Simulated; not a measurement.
## Spin–orbit splittings in MgRh

```
Mg Rh
1.0
     3.08685    0.00000    0.00000
     0.00000    3.08685    0.00000
     0.00000    0.00000    3.08685
Mg Rh
1 1
Direct
  0.00000 0.00000 0.00000
  0.50000 0.50000 0.50000
```

Atoms are numbered in the order listed.

Structure from Materials Project entry mp-1172 (possibly hypothetical), not relaxed further.

Spin polarisation is left out, and whether a magnetic state lies lower isn't shown here.

Levels of theory: DFT, PBE, all-electron LAPW, scalar-relativistic; DFT, PBE, all-electron LAPW, Dirac equation with spin-orbit coupling.

The runs use a Γ-centred 12×12×12 k mesh, Fermi–Dirac smearing of 0.05 eV, basis error target 0.25 meV/atom, no spin polarisation.

Levels between -6 and 4 eV, each run counted from its own valence-band top where it has a gap, else its Fermi level. Scalar levels are listed once for both spins; with the coupling every spinor state is counted. Levels near the edges of the range can cross them.

At Γ (0.000, 0.000, 0.000) the scalar-relativistic levels are -2.95 (×2), -0.21 (×3). What are they with spin–orbit coupling?

-2.97 (×4), -0.30 (×4), -0.05 (×2).

At X (0.000, 0.500, 0.000) the scalar-relativistic levels are -4.16, -2.61, -2.44, -1.27 (×2), -0.07, 1.74. What are they with spin–orbit coupling?

-4.18 (×2), -2.62 (×2), -2.47 (×2), -1.36 (×2), -1.21 (×2), -0.06 (×2), 1.74 (×2).

At R (0.500, 0.500, 0.500) the scalar-relativistic levels are -3.16 (×3), 0.76 (×2). What are they with spin–orbit coupling?

-3.23 (×4), -3.07 (×2), 0.75 (×4).

Timing: of two timed runs behind this (inputs of 2 atoms), the shorter took 25 s of wall time and the longer 4.3 min, on one thread of Arm Neoverse V1. Launch command: `dft run input.yaml --threads 1 --pin off --max-ram 2048MiB --backend cpu --events-out ev --progress --plain --runs-dir out`. The hosts were shared, and the program was a development build.
